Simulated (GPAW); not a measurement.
Set up this calculation in GPAW 26.7.0, as an ASE script.

```yaml
Task: equation of state
Functional: r2SCAN
Potentials_or_basis: GPAW PAW data sets (gpaw-data 1.2.1)
Cutoff: 600 eV
Basis: pw
k_mesh: 5 × 5 × 5
Occupations: fermi-dirac, width 0.05 eV
Spin: no spin polarisation
Maxiter: 150
Eos_scales: "[0.94, 0.96, 0.98, 1.0, 1.02, 1.04, 1.06]"
```

The system is CuCl2.

```
CELL_PARAMETERS angstrom
4.52065 0.00000 0.00000
0.00000 4.52065 0.00000
0.00000 0.00000 4.31771
ATOMIC_POSITIONS crystal
Cu 0.00000 0.00000 0.00000
Cl 0.00000 0.50000 0.00000
Cl 0.50000 0.00000 0.00000
```

Measurements of this composition are mostly on another form, of space group No. 12.

These files were run (other wordings do the same):

run.py

```python
from ase import Atoms
from ase.eos import EquationOfState
from ase.io import Trajectory
from ase.units import GPa
from gpaw import GPAW, PW

atoms = Atoms(['Cu', 'Cl', 'Cl'],
              cell=[[4.520648, 0.0, 0.0],
                    [0.0, 4.520648, 0.0],
                    [0.0, 0.0, 4.317712]],
              scaled_positions=[[0.0, 0.0, 0.0],
                                [0.0, 0.5, 0.0],
                                [0.5, 0.0, 0.0]],
              pbc=True)

traj = Trajectory('eos.traj', 'w')
volumes, energies = [], []
for x in [0.94, 0.96, 0.98, 1.0, 1.02, 1.04, 1.06]:
    a = atoms.copy()
    a.set_cell(atoms.cell * x**(1 / 3), scale_atoms=True)
    calc = GPAW(mode=PW(600),
                xc='MGGA_X_R2SCAN+MGGA_C_R2SCAN',
                kpts={'size': (5, 5, 5), 'gamma': True},
                occupations={'name': 'fermi-dirac', 'width': 0.05},
                nbands=25,
                convergence={'density': 1e-05, 'energy': 1e-05},
                maxiter=150,
                txt=f'eos-{x:.2f}.txt')
    a.calc = calc
    energies.append(a.get_potential_energy(force_consistent=True))
    volumes.append(a.get_volume())
    p = -a.get_stress()[:3].mean() / GPa
    calc.write(f'eos-{x:.2f}.gpw')
    traj.write(a)
    print(f'{x:.2f} {volumes[-1]:10.4f} A^3 {energies[-1]:14.6f} eV {p:9.3f} GPa', flush=True)

v0, e0, B = EquationOfState(volumes, energies, eos='birchmurnaghan').fit()
print(f'V0 = {v0:.4f} A^3, E0 = {e0:.6f} eV, B0 = {B / GPa:.2f} GPa')
```

Potentials or basis: GPAW PAW data sets (gpaw-data 1.2.1), pw.

Run with:

```console
$ OMP_NUM_THREADS=1 python run.py
```

It gave:

* Equilibrium volume: 29.00 Å³/atom (rough: see the caveat)
* Bulk modulus at fixed shape and positions: 38 GPa (rough)

Caveat: with this Cu data set, volumes or pressures lay over 1.5 % or 2 GPa off other programs in two to four cells of ten; the cell was scaled at fixed shape and fractional positions, which overstates the stiffness of a crystal with free parameters, most of all of layers and chains; the PAW data sets were made with another functional, which shifts forces and pressure a little; the run has no spin polarisation.

It took 7.8 min on 1 thread of Arm Neoverse V2 (shared host), peak memory 0.8 GiB.
